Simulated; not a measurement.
input.yaml

```yaml
crystal:
  lattice:
    - [1.5723652503, 0.9078055006, 5.6453287596]
    - [-1.5723652503, 0.9078055006, 5.6453287596]
    - [0.0, -1.8156110012, 5.6453287596]
  atoms:
    - { symbol: Na, position: [0.5, 0.5, 0.5] }
    - { symbol: Nb, position: [0.0, 0.0, 0.0] }
    - { symbol: "N", position: [0.73214882, 0.73214882, 0.73214882] }
    - { symbol: "N", position: [0.26785118, 0.26785118, 0.26785118] }
basis:
  ecutwfc: 420
kpoints:
  mp_grid: { grid: [12, 12, 12] }
hamiltonian:
  xc: pbesol
scf:
  occupations: { method: gaussian, width: 0.02 }
output:
  forces: true
  stress: true
  eigenvalues: true
```

Run as
```bash
dft run input.yaml --threads 1 --pin off --max-ram 1331MiB --backend cpu --events-out ev --progress --plain --runs-dir out
```

Level of theory: DFT PBEsol, scalar-relativistic, plane waves, PAW.

From the run's log, abridged (final results; tables in files aren't shown):

```
SCF 1 converged in 7 iterations: F = -6731.756775 eV  dr2 = 4.16e-9
SCF converged after 7 iterations
Free energy (F): -6731.756775 eV
Harris-Foulkes:  -6731.756775 eV  (|F-HF|=6.82e-9)
Internal energy: -6731.756775 eV  (E = F + TS)
E sigma→0 (E₀):  -6731.756775 eV
Fermi energy:    10.874966 eV
--- Per-component energies (eV) ---
  E_band       = -284.510821
  E_kinetic    = 772.644326
  E_local      = -2357.247873  (includes V_loc(G=0)·N_el)
  E_nonlocal   = 324.267801
  E_hartree    = 786.607304
  E_xc         = -332.311768
  E_vxc        = -414.648999  (∫ρ·V_xc dr)
  E_paw        = -3513.569555  (= ΣΔE_a)
  E_vpaw       = -182.741097  (= ΣTr[D̂ρ^β])
  E_aug_tail   = 0.000173  (compensation charges beyond the density's cutoff)
  E_ewald      = -2412.446782
  E_core_change = 0.299600  (= ΣΔE_core)
  E_smearing   =  0.000000  (= −TS)
--- Forces (eV/Å), atoms counted from 1 ---
  atom   1  Na     0.00000000     0.00000000     0.00000000
  atom   2  Nb     0.00000000     0.00000000     0.00000000
  atom   3  N      0.00000000     0.00000000    -0.58970258
  atom   4  N      0.00000000     0.00000000     0.58970258
--- Stress (GPa, compression-positive) ---
       -7.508651       0.000000       0.000000
        0.000000      -7.508651       0.000000
        0.000000       0.000000      -4.605406
  P = ⅓ Tr σ = -6.5409 GPa (-65.409 kbar)
--- Band table (eV; the first three rows and the last of 189) ---
  k-point 0: bands = ["-44.8197", "-39.7586", "-20.9773", "-20.6034", "-20.6034", "-11.8577", "-11.8032", "-11.8032", "-3.9695", "-1.7422", "5.0418", "6.2585", "6.2585", "9.6218", "10.4088", "10.4088", "11.6638", "11.6638", "13.3527", "15.4106"]
  k-point 1: bands = ["-44.8144", "-39.7577", "-20.9673", "-20.6547", "-20.6140", "-11.8551", "-11.8148", "-11.8056", "-3.8460", "-1.8201", "5.1827", "6.1988", "6.3518", "9.6898", "9.8597", "10.0455", "11.9148", "12.0753", "13.3929", "15.6570"]
  k-point 2: bands = ["-44.8000", "-39.7552", "-20.9402", "-20.7924", "-20.6429", "-11.8484", "-11.8460", "-11.8121", "-3.5120", "-2.0158", "5.5231", "6.1720", "6.5909", "8.5895", "9.5184", "10.0926", "12.0979", "12.7328", "13.5390", "15.8622"]
  k-point 188: bands = ["-44.8197", "-39.7587", "-20.9764", "-20.6034", "-20.6034", "-11.8669", "-11.8032", "-11.8032", "-3.8125", "-1.9874", "5.8105", "6.2762", "6.2762", "8.2001", "10.3474", "10.3474", "11.6781", "11.6781", "13.8325", "16.7930"]
```

The calculation finished and met its thresholds.

Timing: the PBEsol single point behind this (4 atoms in its input) took 6.5 s on one thread (processor not recorded). The program was a development build.
